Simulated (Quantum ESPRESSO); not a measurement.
# SiC (Moissanite 3C) (F-43m) in Quantum ESPRESSO: further runs, part 3 of 3

Quantum ESPRESSO 7.5.

### Step 4. Phonons, rPW86PBE+rVV10

pw.in

```
&CONTROL
  calculation = 'scf'
  prefix = 'pwscf'
  outdir = './tmp'
  pseudo_dir = './pseudo'
  tprnfor = .true.
  tstress = .true.
  disk_io = 'low'
/
&SYSTEM
  ibrav = 0
  nat = 2
  ntyp = 2
  ecutwfc = 82
  nbnd = 9
  input_dft = 'rvv10'
  occupations = 'smearing'
  smearing = 'fd'
  degauss = 0.00367493
/
&ELECTRONS
  conv_thr = 4d-10
  electron_maxstep = 120
  mixing_beta = 0.5
/
ATOMIC_SPECIES
Si    28.0850 Si.upf
C     12.0110 C.upf
CELL_PARAMETERS angstrom
   0.0000000000    2.1790000000    2.1790000000
   2.1790000000    0.0000000000    2.1790000000
   2.1790000000    2.1790000000    0.0000000000
ATOMIC_POSITIONS crystal
Si     0.0000000000    0.0000000000    0.0000000000
C      0.7500000000    0.7500000000    0.7500000000
K_POINTS automatic
6 6 6 1 1 1
```

relax.in

```
&CONTROL
  calculation = 'vc-relax'
  prefix = 'pwscf'
  outdir = './tmp'
  pseudo_dir = './pseudo'
  tprnfor = .true.
  tstress = .true.
  disk_io = 'low'
  nstep = 40
  forc_conv_thr = 0.0001
  etot_conv_thr = 1d-06
/
&SYSTEM
  ibrav = 0
  nat = 2
  ntyp = 2
  ecutwfc = 82
  nbnd = 9
  input_dft = 'rvv10'
  occupations = 'smearing'
  smearing = 'fd'
  degauss = 0.00367493
/
&ELECTRONS
  conv_thr = 4d-10
  electron_maxstep = 120
  mixing_beta = 0.5
/
&IONS
  ion_dynamics = 'bfgs'
/
&CELL
  cell_dynamics = 'bfgs'
  press = 0
  press_conv_thr = 0.2
/
ATOMIC_SPECIES
Si    28.0850 Si.upf
C     12.0110 C.upf
CELL_PARAMETERS angstrom
   0.0000000000    2.1790000000    2.1790000000
   2.1790000000    0.0000000000    2.1790000000
   2.1790000000    2.1790000000    0.0000000000
ATOMIC_POSITIONS crystal
Si     0.0000000000    0.0000000000    0.0000000000
C      0.7500000000    0.7500000000    0.7500000000
K_POINTS automatic
6 6 6 1 1 1
```

scf2.in

```
&CONTROL
  calculation = 'scf'
  prefix = 'pwscf'
  outdir = './tmp'
  pseudo_dir = './pseudo'
  tprnfor = .true.
  tstress = .true.
  disk_io = 'low'
/
&SYSTEM
  ibrav = 0
  nat = 2
  ntyp = 2
  ecutwfc = 82
  nbnd = 9
  input_dft = 'rvv10'
  occupations = 'fixed'
/
&ELECTRONS
  conv_thr = 1d-13
  electron_maxstep = 120
  mixing_beta = 0.5
  startingpot = 'file'
  startingwfc = 'file'
/
ATOMIC_SPECIES
Si    28.0850 Si.upf
C     12.0110 C.upf
CELL_PARAMETERS angstrom
   0.0000000000    2.2041918849    2.2041918849
   2.2041918849    0.0000000000    2.2041918849
   2.2041918849    2.2041918849    0.0000000000
ATOMIC_POSITIONS crystal
Si     0.0000000000    0.0000000000    0.0000000000
C      0.7500000000    0.7500000000    0.7500000000
K_POINTS automatic
6 6 6 1 1 1
```

ph.in

```
phonons of SiC
&INPUTPH
  prefix = 'pwscf'
  outdir = './tmp'
  tr2_ph = 1d-16
  fildyn = 'dyn'
  niter_ph = 60
  alpha_mix(1) = 0.7
  epsil = .true.
/
0.0000000000 0.0000000000 0.0000000000
```

dynmat.in

```
&INPUT
  fildyn = 'dyn'
  asr = 'crystal'
  lperm = .true.
  filout = 'dynmat.disp'
  fileig = 'dynmat.eig'
/
```

dynmat_lo.in

```
&INPUT
  fildyn = 'dyn'
  asr = 'crystal'
  filout = 'dynmat_lo.disp'
  fileig = 'dynmat_lo.eig'
  q(1) = 0
  q(2) = 0
  q(3) = 1
/
```

Potentials or basis: PseudoDojo 0.4.1 SR PBE standard.

Run with:

```sh
OMP_NUM_THREADS=1 pw.x -in pw.in > pw.out
OMP_NUM_THREADS=1 pw.x -in relax.in > relax.out
OMP_NUM_THREADS=1 pw.x -in scf2.in > scf2.out
OMP_NUM_THREADS=1 ph.x -in ph.in > ph.out
OMP_NUM_THREADS=1 dynmat.x -in dynmat.in > dynmat.out
OMP_NUM_THREADS=1 dynmat.x -in dynmat_lo.in > dynmat_lo.out
```

pw.out:

```text
This program is part of the open-source Quantum ESPRESSO suite
     for quantum simulation of materials; please cite
         "P. Giannozzi et al., J. Phys.:Condens. Matter 21 395502 (2009);
         "P. Giannozzi et al., J. Phys.:Condens. Matter 29 465901 (2017);
         "P. Giannozzi et al., J. Chem. Phys. 152 154105 (2020);
     in publications or presentations arising from this work. More details at

     IMPORTANT: XC functional enforced from input :
     Exchange-correlation= RVV10
                           (   1   4  13   4  26   0   0)
     Any further DFT definition will be discarded
     Please, verify this is what you really want

     Message from routine setup:
     using ibrav=0 with symmetry is DISCOURAGED, use correct ibrav instead

     G-vector sticks info
     --------------------
     sticks:   dense  smooth     PW     G-vecs:    dense   smooth      PW
     Sum         769     769    241                14067    14067    2421

     Using Slab Decomposition

     bravais-lattice index     =            0
     lattice parameter (alat)  =       5.8233  a.u.
     unit-cell volume          =     139.6363 (a.u.)^3
     number of atoms/cell      =            2
     number of atomic types    =            2
     number of electrons       =         8.00
     number of Kohn-Sham states=            9
     kinetic-energy cutoff     =      82.0000  Ry
     charge density cutoff     =     328.0000  Ry
     scf convergence threshold =      4.0E-10
     mixing beta               =       0.5000
     number of iterations used =            8  plain     mixing
     Exchange-correlation= RVV10
                           (   1   4  13   4  26   0   0)

     celldm(1)=   5.823326  celldm(2)=   0.000000  celldm(3)=   0.000000
     celldm(4)=   0.000000  celldm(5)=   0.000000  celldm(6)=   0.000000

     crystal axes: (cart. coord. in units of alat)
               a(1) = (   0.000000   0.707107   0.707107 )
               a(2) = (   0.707107   0.000000   0.707107 )
               a(3) = (   0.707107   0.707107   0.000000 )

     reciprocal axes: (cart. coord. in units 2 pi/alat)
               b(1) = ( -0.707107  0.707107  0.707107 )
               b(2) = (  0.707107 -0.707107  0.707107 )
               b(3) = (  0.707107  0.707107 -0.707107 )

     PseudoPot. # 1 for Si read from file:
     Si.upf
     Pseudo is Norm-conserving + core correction, Zval =  4.0
     Generated using ONCVPSP code by D. R. Hamann
     Using radial grid of 1510 points,  6 beta functions with:
                l(1) =   0
                l(2) =   0
                l(3) =   1
                l(4) =   1
                l(5) =   2
                l(6) =   2

     PseudoPot. # 2 for C  read from file:
     C.upf
     Pseudo is Norm-conserving + core correction, Zval =  4.0
     Generated using ONCVPSP code by D. R. Hamann
     Using radial grid of 1248 points,  4 beta functions with:
                l(1) =   0
                l(2) =   0
                l(3) =   1
                l(4) =   1

     atomic species   valence    mass     pseudopotential
     Si                4.00    28.08500     Si( 1.00)
     C                 4.00    12.01100     C ( 1.00)

     24 Sym. Ops. (no inversion) found

   Cartesian axes

     site n.     atom                  positions (alat units)
         1        Si     tau(   1) = (   0.0000000   0.0000000   0.0000000  )
         2        C      tau(   2) = (   1.0606602   1.0606602   1.0606602  )

     number of k points=    28  Fermi-Dirac smearing, width (Ry)=  0.0037
                       cart. coord. in units 2pi/alat
        k(    1) = (   0.0589256   0.0589256   0.0589256), wk =   0.0185185
        k(    2) = (   0.1767767   0.1767767  -0.0589256), wk =   0.0555556
        k(    3) = (   0.2946278   0.2946278  -0.1767767), wk =   0.0555556
        k(    4) = (  -0.2946278  -0.2946278   0.4124790), wk =   0.0555556
        k(    5) = (  -0.1767767  -0.1767767   0.2946278), wk =   0.0555556
        k(    6) = (  -0.0589256  -0.0589256   0.1767767), wk =   0.0555556
[... 20 lines left out ...]
        k(   27) = (   0.2946278   0.2946278   0.2946278), wk =   0.0185185
        k(   28) = (  -0.2946278  -0.2946278   0.8838835), wk =   0.0555556

     Dense  grid:    14067 G-vectors     FFT dimensions: (  36,  36,  36)

     Initial potential from superposition of free atoms

     starting charge       7.9993, renormalised to       8.0000

Carrying out rVV10 run using the following parameters:
Nqs =      20    Nr_points =    1024   r_max =   100.000
b_value =  6.30000    beta =  0.00901
     q_mesh =  0.00010000  0.00030000  0.00058939  0.00100810
               0.00161396  0.00249058  0.00375900  0.00559430
               0.00824984  0.01209221  0.01765183  0.02569619
               0.03733578  0.05417739  0.07854596  0.11380545
               0.16482331  0.23864234  0.34545298  0.50000000

Gradients computed in Reciprocal space

     Starting wfcs are    8 randomized atomic wfcs +    1 random wfcs

     Self-consistent Calculation

     iteration #  1     ecut=    82.00 Ry     beta= 0.50
     Davidson diagonalization with overlap
     ethr =  1.00E-02,  avg # of iterations =  5.8

     total energy              =     -20.45260571 Ry
     estimated scf accuracy    <       0.46659832 Ry

     iteration #  2     ecut=    82.00 Ry     beta= 0.50
     Davidson diagonalization with overlap
     ethr =  5.83E-03,  avg # of iterations =  1.7
[... 43 lines left out ...]
     total energy              =     -20.56596719 Ry
     estimated scf accuracy    <          1.2E-09 Ry

     iteration #  9     ecut=    82.00 Ry     beta= 0.50
     Davidson diagonalization with overlap
     ethr =  1.44E-11,  avg # of iterations =  2.5

     End of self-consistent calculation

          k = 0.0589 0.0589 0.0589 (  1777 PWs)   bands (ev):

    -5.5988   8.8903   9.5106   9.5106  16.2122  17.1393  17.1585  17.1585
    23.4913

          k = 0.1768 0.1768-0.0589 (  1764 PWs)   bands (ev):

    -4.8887   6.6160   8.3914   9.3902  16.3405  17.4075  17.4567  18.5772
    21.6188

          k = 0.2946 0.2946-0.1768 (  1752 PWs)   bands (ev):

    -3.2510   2.9981   7.9037   8.7878  15.6828  17.0652  17.3581  19.9810
    23.3845

          k =-0.2946-0.2946 0.4125 (  1745 PWs)   bands (ev):

    -2.1672   1.3520   8.0235   8.3516  15.3541  16.6428  17.3955  20.3475
    25.0009

          k =-0.1768-0.1768 0.2946 (  1754 PWs)   bands (ev):
[... 6 lines left out ...]
    -5.2408   7.8074   8.9354   9.1799  16.0939  16.9288  17.9885  18.0874
    21.4644

          k = 0.2946 0.0589 0.0589 (  1762 PWs)   bands (ev):

    -4.5359   6.5431   8.1335   8.2476  14.8412  16.9576  18.8935  19.2777
    21.1513

          k = 0.4125 0.1768-0.0589 (  1743 PWs)   bands (ev):

    -3.2028   4.3371   6.6131   7.7286  14.4078  17.0617  18.7007  20.3502
    22.7608

          k =-0.1768-0.4125 0.5303 (  1754 PWs)   bands (ev):

    -1.5905   1.9444   5.8873   7.3967  14.6040  17.4410  19.6915  20.5477
    23.2429

          k =-0.0589-0.2946 0.4125 (  1756 PWs)   bands (ev):

    -2.6178   3.3932   5.7317   8.0555  15.3977  17.3350  19.0735  19.8249
    22.6757

          k = 0.0589-0.1768 0.2946 (  1754 PWs)   bands (ev):

    -4.1979   5.4157   7.5085   8.8314  15.7319  17.4149  18.2986  18.7251
    21.6379

          k = 0.5303 0.0589 0.0589 (  1739 PWs)   bands (ev):

    -2.2401   3.6357   6.3924   6.8382  12.2446  14.9493  21.9468  22.1617
    23.6744

          k =-0.0589-0.5303 0.6482 (  1742 PWs)   bands (ev):

    -0.8660   2.3728   5.0906   6.2678  12.8337  16.0129  21.3394  23.0483
    23.4710

          k = 0.0589-0.4125 0.5303 (  1748 PWs)   bands (ev):

    -1.1279   2.4252   4.4604   7.0401  14.1587  18.3685  20.1167  21.1213
    22.5233

          k = 0.1768-0.2946 0.4125 (  1754 PWs)   bands (ev):

    -2.4170   2.1892   7.1082   8.1590  15.3890  16.6946  18.3997  20.3072
    23.6436

          k =-0.6482 0.0589 0.0589 (  1744 PWs)   bands (ev):

    -0.9866   2.2074   5.9829   6.5512  11.6365  14.5228  23.2146  23.2278
    24.1654

          k =-0.5303 0.1768-0.0589 (  1744 PWs)   bands (ev):

    -1.9910   3.3256   5.7311   6.7296  13.3649  16.3720  19.9914  22.0036
    23.5869

          k =-0.4125 0.0589 0.0589 (  1747 PWs)   bands (ev):

    -3.5123   5.1701   7.1977   7.3871  13.4011  15.8172  20.3578  20.7316
    22.4486

          k = 0.1768 0.1768 0.1768 (  1760 PWs)   bands (ev):

    -4.5444   5.3578   9.0013   9.0013  15.6939  17.6016  17.6016  19.0710
    22.8550

          k = 0.2946 0.2946 0.0589 (  1753 PWs)   bands (ev):
[... 21 lines left out ...]
    -1.5624   2.7972   5.0507   6.7310  14.8338  17.7252  18.8188  21.5579
    22.9274

          k =-0.0589-0.2946 0.6482 (  1752 PWs)   bands (ev):

    -0.7315   2.5528   4.5438   5.7375  14.5276  18.0653  19.3516  21.0931
    23.4547

          k =-0.7660 0.1768 0.1768 (  1743 PWs)   bands (ev):

    -0.9016   2.3717   4.3727   7.0655  12.9571  17.4896  21.3267  21.6400
    23.0965

          k = 0.2946 0.2946 0.2946 (  1754 PWs)   bands (ev):

    -2.7313   1.9009   8.6078   8.6078  15.1926  17.0699  17.0699  19.8390
    25.5722

          k =-0.2946-0.2946 0.8839 (  1752 PWs)   bands (ev):

    -1.8751   1.6683   6.5488   8.1029  14.8979  17.4334  18.2598  20.8682
    24.3848

     the Fermi energy is    10.6150 ev

!    total energy              =     -20.56596719 Ry
     estimated scf accuracy    <          1.7E-11 Ry
     smearing contrib. (-TS)   =      -0.00000000 Ry
     internal energy E=F+TS    =     -20.56596719 Ry

     The total energy is F=E-TS. E is the sum of the following terms:
     one-electron contribution =       5.58993709 Ry
     hartree contribution      =       2.37595502 Ry
     xc contribution           =      -7.60063753 Ry
     ewald contribution        =     -20.93122177 Ry

     convergence has been achieved in   9 iterations

     Forces acting on atoms (cartesian axes, Ry/au):

     atom    1 type  1   force =    -0.00000000   -0.00000000    0.00000000
     atom    2 type  2   force =     0.00000000    0.00000000   -0.00000000

     Total force =     0.000000     Total SCF correction =     0.000000

     Computing stress (Cartesian axis) and pressure

          total   stress  (Ry/bohr**3)                   (kbar)     P=       74.56
   0.00050685  -0.00000000  -0.00000000           74.56       -0.00       -0.00
  -0.00000000   0.00050685   0.00000000           -0.00       74.56        0.00
  -0.00000000   0.00000000   0.00050685           -0.00        0.00       74.56

=------------------------------------------------------------------------------=
   JOB DONE.
=------------------------------------------------------------------------------=
```

Hardware: 1 thread of Intel Xeon Platinum 8488C (Sapphire Rapids), shared host.

Results:

```
Free energy                                             : -279.8310 eV
Relaxed volume                                          : 10.71 Å³/atom
Relaxed cell                                            : a = 3.117 Å, b = 3.117 Å, c = 3.117 Å, α = 60.00°, β = 60.00°, γ = 60.00°
Space group after relaxing (to 0.05 Å)                  : F-43m (No. 216)
Pressure after relaxing                                 : 0.0 GPa
Electronic dielectric tensor (diagonal)                 : 6.88
Born charges (mean of the diagonal)                     : Si +2.67; C -2.67 e
Highest phonon frequency at Γ, LO-TO splitting left out : 762 cm⁻¹
Static dielectric tensor (diagonal)                     : 10.23
```

The path:
```csv
step,energy change (eV),largest force (eV/Å),pressure (GPa),volume (Å³)
1,0.0000,0.0000,7.46,20.69
2,-0.0163,0.0000,-0.66,21.49
3,-0.0164,0.0000,-0.03,21.42
4,-0.0164,0.0000,0.00,21.42
```

Final structure:
```
Si C
1.0
     0.00000    2.20419    2.20419
     2.20419    0.00000    2.20419
     2.20419    2.20419    0.00000
Si C
1 1
Direct
  0.00000 0.00000 0.00000
  0.75000 0.75000 0.75000
```

Levels at points of the mesh, in eV from the valence-band top:
```tsv
k point	band 1	band 2	band 3	band 4	band 5	band 6	band 7	band 8
(0.08, 0.08, 0.08)	-14.85	-0.62	0.00	0.00	6.32	7.36	7.41	7.41
```

Phonon frequencies in cm⁻¹ (negative: imaginary):
| q point | frequencies |
| --- | --- |
| (0.000, 0.000, 0.000) | -11 -11 -11 762 762 762 |

Electronic dielectric tensor:
```
6.88 0.00 0.00
0.00 6.88 0.00
0.00 0.00 6.88
```

Born effective charge tensors (e):
atom 1, Si
```
2.67 0.00 0.00
0.00 2.67 0.00
0.00 0.00 2.67
```
atom 2, C
```
-2.67  0.00  0.00
 0.00 -2.67  0.00
 0.00  0.00 -2.67
```

Optical modes at Γ, degenerate ones joined, polar ones without the macroscopic field:
```
cm⁻¹  components  symmetry     active in  IR intensity, summed ((D/Å)²/amu)
 762           3        T2  IR and Raman                              58.68
```

Zone-centre frequencies without and with the macroscopic field along z (cm⁻¹):
|  | optical modes in rising order |
| --- | --- |
| without | 762 762 762 |
| with the field | 762 762 929 |

Static dielectric tensor, electrons and zone-centre modes:
```
10.23  0.00  0.00
 0.00 10.23  0.00
 0.00  0.00 10.23
```

Caveat: the potentials were made for another functional, which shifts forces and pressure.

### Step 5. Summary

| level | rVV10 parameter b | pressure (GPa) |
| --- | --- | --- |
| PBE+D2 | - | 0.0 |
| PBE+D3(BJ) | - | 0.0 |
| rPW86PBE+rVV10 | 6.3 | 0.0 |

Alike in all rows: task phonons; potentials or basis PseudoDojo 0.4.1 SR PBE standard; no spin polarisation; cell relaxed; k mesh 6 × 6 × 6, shifted; cutoff (eV) 1116; smearing fermi-dirac 0.05 eV.

Caveats: the potentials were made for another functional, which shifts forces and pressure (some runs).

Absolute energies hang on the potentials; compare differences alone.

### Step 6. Comparison with measurements

Step 2. Measured high-frequency dielectric constant of SiC: 6.49 (quoted in “Infrared properties of SiC particles”, 1999, arxiv:astro-ph/9903031). This calculation gives 6.92 (+6.6 %).

Step 3. A measured high-frequency dielectric constant of SiC is 6.49 (quoted in “Infrared properties of SiC particles”, 1999, arxiv:astro-ph/9903031); the calculated 6.91 misses it by +6.4 %.

Step 4. Measured high-frequency dielectric constant of SiC: 6.49 (quoted in “Infrared properties of SiC particles”, 1999, arxiv:astro-ph/9903031). This calculation gives 6.88 (+6.0 %).
